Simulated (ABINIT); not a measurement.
LaS:

```
La S
1.0
     0.00000    2.92700    2.92700
     2.92700    0.00000    2.92700
     2.92700    2.92700    0.00000
La S
1 1
Direct
  0.00000 0.00000 0.00000
  0.50000 0.50000 0.50000
```

Base run:

- Program: ABINIT 10.8.3 (patched build)
- Functional: RPBE
- Potentials or basis: JTH PAW PBE v2.0
- Cutoff: 544 eV
- k mesh: 8 × 8 × 8
- Occupations: fermi-dirac, width 0.05 eV
- Spin: no spin polarisation

Its results: band gap on the k mesh none (metal or under the smearing width); pressure 3.3 GPa.

Question: After a change of settings the same cell gave: band gap on the k mesh none (metal or under the smearing width); pressure 5.6 GPa. Which change was it?
A. functional from RPBE to revPBE
B. functional from RPBE to rPW86PBE
C. functional from RPBE to PBEsol; k mesh from 8 × 8 × 8 to 5 × 5 × 5
D. functional from RPBE to HCTH407

Answer: B.

Caveats: the PAW data sets were made with another functional, which shifts forces and pressure a little; spin-orbit coupling is left out, which moves the levels of the heavy elements.

Runs at the PBE level aren't shown here.

Time and hardware: 9 timed runs behind this (inputs of 2 atoms) took 12 to 67 s of wall time each (median 60 s), on one thread of Arm Neoverse V2. Of these: PBEsol single point (2 runs), 12 to 33 s each; HCTH407 band structure, 67 s. The times give a sense of scale, and aren't a controlled comparison. The hosts were shared, so the times are rough.
